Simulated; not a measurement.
# TaS₂: a line through a two-coordinate scan, part 2 of 2

One line of a two-coordinate grid on TaS₂ (P6_3/mmc, No. 194; 6 atoms in the cell): volume per atom is varied, at c/a of the conventional cell = 3.855.

DFT PBE+D3(BJ), scalar-relativistic, plane waves, PAW.

### Step 7. Point (19.20 Å³, 3.855)

The input, input.yaml:

```yaml
crystal:
  lattice:
    - [3.2553563775, 0.0, 0.0]
    - [-1.6276781887, 2.8192213213, 0.0]
    - [0.0, 0.0, 12.5490732998]
  atoms:
    - { symbol: Ta, position: [0.0, 0.0, 0.25] }
    - { symbol: Ta, position: [0.0, 0.0, 0.75] }
    - { symbol: S, position: [0.3333333333, 0.6666666667, 0.1165932393] }
    - { symbol: S, position: [0.6666666667, 0.3333333333, 0.6165932393] }
    - { symbol: S, position: [0.3333333333, 0.6666666667, 0.3834067607] }
    - { symbol: S, position: [0.6666666667, 0.3333333333, 0.8834067607] }
basis:
  ecutwfc: 420
kpoints:
  mp_grid: { grid: [15, 15, 4] }
hamiltonian:
  xc: pbe
  dispersion: d3bj
scf:
  occupations: { method: gaussian, width: 0.15 }
output:
  forces: true
  stress: true
  eigenvalues: true
```

Launch:

```
$ dft run input.yaml --threads 4 --pin off --max-ram 8192MiB --backend cpu --events-out ev --progress --plain --runs-dir out
```

What it wrote, shortened:

```text
[...]
SCF converged after 7 iterations
Free energy (F): -23481.179983 eV
[...]
E sigma→0 (E₀):  -23481.151977 eV
Entropy (-TS):   -0.056012 eV (-9.335 meV/atom)
Fermi energy:    9.735867 eV
[...]
--- Forces (eV/Å), atoms counted from 1 ---
  atom   1  Ta    -0.00000000     0.00000000    -0.00000000
  atom   2  Ta     0.00000000    -0.00000000     0.00000000
  atom   3  S      0.00000000    -0.00000000     1.40506989
  atom   4  S      0.00000000     0.00000000     1.40506989
  atom   5  S     -0.00000000    -0.00000000    -1.40506989
  atom   6  S     -0.00000000     0.00000000    -1.40506989
[...]
--- Stress (GPa, compression-positive) ---
       -0.568175      -0.000000       0.000000
        0.000000      -0.568175      -0.000000
        0.000000      -0.000000     -14.931544
  P = ⅓ Tr σ = -5.3560 GPa (-53.560 kbar)
--- Band table (eV; the first three rows and the last of 81) ---
[...]
```

Run time: 12 s. Hardware: 4 threads of Intel Xeon at 2.50GHz (Skylake/Cascade Lake), shared host; peak memory 0.58 GiB.

That is 59 meV/atom from the zero.

### Step 8. Grid point (19.93 Å³, 3.855)

Changes to input.yaml since step 7:

```diff
@@ -2,5 +2,5 @@
   lattice:
-    - [3.2553563775, 0.0, 0.0]
-    - [-1.6276781887, 2.8192213213, 0.0]
-    - [0.0, 0.0, 12.5490732998]
+    - [3.2966080797, 0.0, 0.0]
+    - [-1.6483040398, 2.8549463433, 0.0]
+    - [0.0, 0.0, 12.7080944863]
   atoms:
```

Launch:

```
$ dft run input.yaml --threads 4 --pin off --max-ram 8192MiB --backend cpu --events-out ev --progress --plain --runs-dir out
```

What it wrote, shortened:

```text
[...]
SCF converged after 7 iterations
Free energy (F): -23480.973216 eV
[...]
E sigma→0 (E₀):  -23480.944353 eV
Entropy (-TS):   -0.057725 eV (-9.621 meV/atom)
Fermi energy:    9.199655 eV
[...]
--- Forces (eV/Å), atoms counted from 1 ---
  atom   1  Ta     0.00000000    -0.00000000    -0.00000000
  atom   2  Ta    -0.00000000     0.00000000     0.00000000
  atom   3  S      0.00000000     0.00000000     1.85782904
  atom   4  S     -0.00000000     0.00000000     1.85782904
  atom   5  S      0.00000000    -0.00000000    -1.85782904
  atom   6  S     -0.00000000    -0.00000000    -1.85782904
[...]
--- Stress (GPa, compression-positive) ---
       -4.782225       0.000000      -0.000000
        0.000000      -4.782225      -0.000000
       -0.000000      -0.000000     -18.767985
  P = ⅓ Tr σ = -9.4441 GPa (-94.441 kbar)
--- Band table (eV; the first three rows and the last of 81) ---
[...]
```

It took 15 s on 4 threads of Intel Xeon at 2.50GHz (Skylake/Cascade Lake), shared host; peak memory 0.59 GiB.

That is 93 meV/atom from the zero.

### Step 9. The run at (20.67 Å³, 3.855)

Changes to input.yaml since step 8:

```diff
@@ -2,5 +2,5 @@
   lattice:
-    - [3.2966080797, 0.0, 0.0]
-    - [-1.6483040398, 2.8549463433, 0.0]
-    - [0.0, 0.0, 12.7080944863]
+    - [3.3367986375, 0.0, 0.0]
+    - [-1.6683993187, 2.8897523874, 0.0]
+    - [0.0, 0.0, 12.8630250676]
   atoms:
@@ -25 +25,5 @@
   eigenvalues: true
+  write_density: true
+  write_potential: true
+  elf: true
+  volumetric_format: npy
```

Launch:

```
$ dft run input.yaml --threads 4 --pin off --max-ram 8192MiB --backend cpu --events-out ev --progress --plain --runs-dir out
```

What it wrote, shortened:

```text
[...]
SCF converged after 6 iterations
Free energy (F): -23480.664882 eV
[...]
E sigma→0 (E₀):  -23480.635129 eV
Entropy (-TS):   -0.059507 eV (-9.918 meV/atom)
Fermi energy:    8.699731 eV
[...]
--- Forces (eV/Å), atoms counted from 1 ---
  atom   1  Ta     0.00000000    -0.00000000     0.00000000
  atom   2  Ta    -0.00000000     0.00000000     0.00000000
  atom   3  S     -0.00000000    -0.00000000     2.24307885
  atom   4  S      0.00000000     0.00000000     2.24307885
  atom   5  S     -0.00000000    -0.00000000    -2.24307885
  atom   6  S     -0.00000000     0.00000000    -2.24307885
[...]
--- Stress (GPa, compression-positive) ---
       -8.222411       0.000000       0.000000
        0.000000      -8.222411       0.000000
        0.000000       0.000000     -21.810656
  P = ⅓ Tr σ = -12.7518 GPa (-127.518 kbar)
--- Band table (eV; the first three rows and the last of 81) ---
[...]
```

It took 19 s on 4 threads of Intel Xeon at 2.50GHz (Skylake/Cascade Lake), shared host; peak memory 0.6 GiB.

Density in a lattice plane of the grid's cell (edges 3.34 and 12.86 Å, at 0.000 of the third edge), which holds Ta.

Values in e/Å³, 12 rows by 6 columns:
```
0.06 0.10 0.24 0.36 0.24 0.10
0.40 0.31 0.33 0.37 0.33 0.31
3.21 3.63 0.39 0.18 0.39 3.63
0.44 0.32 0.33 0.37 0.33 0.32
0.06 0.09 0.24 0.37 0.24 0.09
0.01 0.02 0.04 0.05 0.04 0.02
0.06 0.09 0.24 0.37 0.24 0.09
0.44 0.32 0.33 0.37 0.33 0.32
3.21 3.63 0.39 0.18 0.39 3.63
0.40 0.31 0.33 0.37 0.33 0.31
0.06 0.10 0.24 0.36 0.24 0.10
0.01 0.02 0.04 0.05 0.04 0.02
```
Columns run along the first of these edges and rows up along the second, over one cell in 6 and 12 even steps from the bottom left corner. Atoms in the plane (fractional): Ta at (0.00, 0.25), Ta at (0.00, 0.75).

ELF in the same plane.

Values, 12 rows by 6 columns:
```
0.06 0.21 0.67 0.78 0.67 0.21
0.16 0.17 0.57 0.70 0.57 0.17
0.01 0.71 0.18 0.30 0.18 0.71
0.18 0.18 0.56 0.69 0.56 0.18
0.06 0.21 0.67 0.78 0.67 0.21
0.00 0.01 0.03 0.05 0.03 0.01
0.06 0.21 0.67 0.78 0.67 0.21
0.18 0.18 0.56 0.69 0.56 0.18
0.01 0.71 0.18 0.30 0.18 0.71
0.16 0.17 0.57 0.70 0.57 0.17
0.06 0.21 0.67 0.78 0.67 0.21
0.01 0.01 0.03 0.04 0.03 0.01
```
Columns run along the first of these edges and rows up along the second, over one cell in 6 and 12 even steps from the bottom left corner. Atoms in the plane (fractional): Ta at (0.00, 0.25), Ta at (0.00, 0.75).

Both are smooth fields of the valence electrons: close to the nuclei they are not physical.

The highest ELF values outside the cores: 0.94 beside S, off the lines to its neighbours, 0.9 Å from S; 0.87 in the shell around S, 0.8 Å from S; 0.87 on the S–Ta line, 0.8 Å from S.

That is 145 meV/atom from the zero.

### Step 10. Changed: mp_grid.shift [0.5, 0.5, 0.5]

Changes to input.yaml since step 9:

```diff
@@ -15,3 +15,3 @@
 kpoints:
-  mp_grid: { grid: [15, 15, 4] }
+  mp_grid: { grid: [15, 15, 4], shift: [0.5, 0.5, 0.5] }
 hamiltonian:
@@ -23,7 +23,3 @@
   forces: true
+  eigenvalues: true
   stress: true
-  eigenvalues: true
-  write_density: true
-  write_potential: true
-  elf: true
-  volumetric_format: npy
```

Launch:

```
$ dft run input.yaml --threads 4 --pin off --max-ram 8192MiB --backend cpu --events-out ev --progress --plain --runs-dir out
```

What it wrote, shortened:

```text
Warning: crystal.symmetry: narrowed to the stabiliser of the k-point mesh — unitary ops 24 → 8; excluded 16 operations that carry a point of the 15×15×4 mesh (shift [0.5, 0.5, 0.5]) off the mesh (the run samples exactly the mesh kpoints.mp_grid names, as under crystal.symmetry.detect: [...]
Warning: RAYON_NUM_THREADS=4 ignored (pool sized by the plan → 4); use --threads N
[...]
Pseudopotentials: kind: paw
Pseudopotential: Ta, paw, valence charge 13, recommended cutoff 420 eV (normal), Ta.paw
Pseudopotential: S, paw, valence charge 6, recommended cutoff 420 eV (normal), S.paw
Functional definition: PBE
[...]
Crystal: 6 atoms, lattice volume = 124.032 Å³
Basis set: ecut = 420 eV, 2455 PW (Γ), exchange–correlation on 48×48×180 points (8 copies of the dense FFT grid, shifted against one another)
Bands: 31, of which v1, the nominal top of the filled ones, is band 25 counted from 1 (24 counted from 0)
Symmetry: 8 space group operations
k-points: 128 of 900
[...]
SCF iter   1: F=—  HF=-23480.655998 eV  |F-HF|=—  |Δ(HF+E_count)|=         —  Δρ=3.58e-3  dr2=1.60e-2  ethr=1.77e-3  ⟨swp⟩=5.1  Hψ=17274  notcnv=0
[...]
SCF iter   6: F=-23480.664993 eV  HF=-23480.664993 eV  |F-HF|=5.42e-8  |Δ(HF+E_count)|=   6.15e-7  Δρ=7.69e-6  dr2=4.64e-8  ethr=2.00e-10  ⟨swp⟩=8.4  Hψ=19401  notcnv=0
[...]
SCF converged after 6 iterations
Free energy (F): -23480.664993 eV
[...]
E sigma→0 (E₀):  -23480.635654 eV
Entropy (-TS):   -0.058678 eV (-9.780 meV/atom)
Fermi energy:    8.701342 eV
[...]
--- Forces (eV/Å), atoms counted from 1 ---
  atom   1  Ta     0.00031210    -0.00018019     0.00000000
  atom   2  Ta    -0.00031210     0.00018019     0.00000000
  atom   3  S     -0.00015409     0.00008896     2.24462079
  atom   4  S      0.00015409    -0.00008896     2.24462079
  atom   5  S     -0.00015409     0.00008896    -2.24462079
  atom   6  S      0.00015409    -0.00008896    -2.24462079
[...]
--- Stress (GPa, compression-positive) ---
       -8.216409       0.001008       0.000000
        0.001008      -8.215244       0.000000
        0.000000       0.000000     -21.829074
  P = ⅓ Tr σ = -12.7536 GPa (-127.536 kbar)
--- Band table (eV; the first three rows and the last of 128) ---
[...]
```

Wall time 18 s (4 threads of Intel Xeon at 2.50GHz (Skylake/Cascade Lake), shared host); peak memory 0.69 GiB.

```csv
run,ending,energy change,pressure (GPa),gap (eV),force (eV/Å),cycles,time
step 9,converged,0,-12.8,0.00,2.24,6,19 s
variant,converged,0.0 meV/atom,-12.8,0.00,2.24,6,18 s
```

Changing the k-point mesh hardly moves the energy: 0.0 meV/atom.

### Step 11. The line in numbers

This closing draws on all 2 parts.

| volume per atom (Å³) | step | energy (meV/atom) | slope (meV/atom per Å³) | pressure (GPa) | largest force on an atom (eV/Å) |
| --- | --- | --- | --- | --- | --- |
| 16.24 | 3 | 184 | −142 | 22.8 | 1.34 |
| 16.98 | 4 | 101 | −84 | 13.4 | 0.48 |
| 17.72 | 5 | 57 | −36 | 5.8 | 0.25 |
| 18.46 | 6 | 45 | 2 | −0.3 | 0.87 |
| 19.20 | 7 | 59 | 33 | −5.4 | 1.41 |
| 19.93 | 8 | 93 | 59 | −9.4 | 1.86 |
| 20.67 | 9 | 145 | 80 | −12.8 | 2.24 |

Energies count from the relaxed crystal. Slopes come from the forces (and the stress, where the cell changes), not from differences of energies.

```csv
run,outcome
"step 10, run with mp_grid.shift [0.5, 0.5, 0.5] (against step 9)",0.0 meV/atom
```

The lowest point of the line is at 18.46 Å³, 45 meV/atom from the zero. A fit to energies and slopes at the lowest point and its two neighbours puts the minimum at 18.413 Å³, with a curvature of about 48 meV/atom per (Å³)². V·d²E/dV² there is about 140 GPa, a bulk modulus under this line's constraint. The highest point computed, at 16.24 Å³, lies 139 meV/atom above the lowest. This is one cut through a surface in two coordinates; the map's lowest point lies off it. With the other coordinates free, the energies away from the reference would be the same or lower. Spin-orbit coupling is left out for Ta.
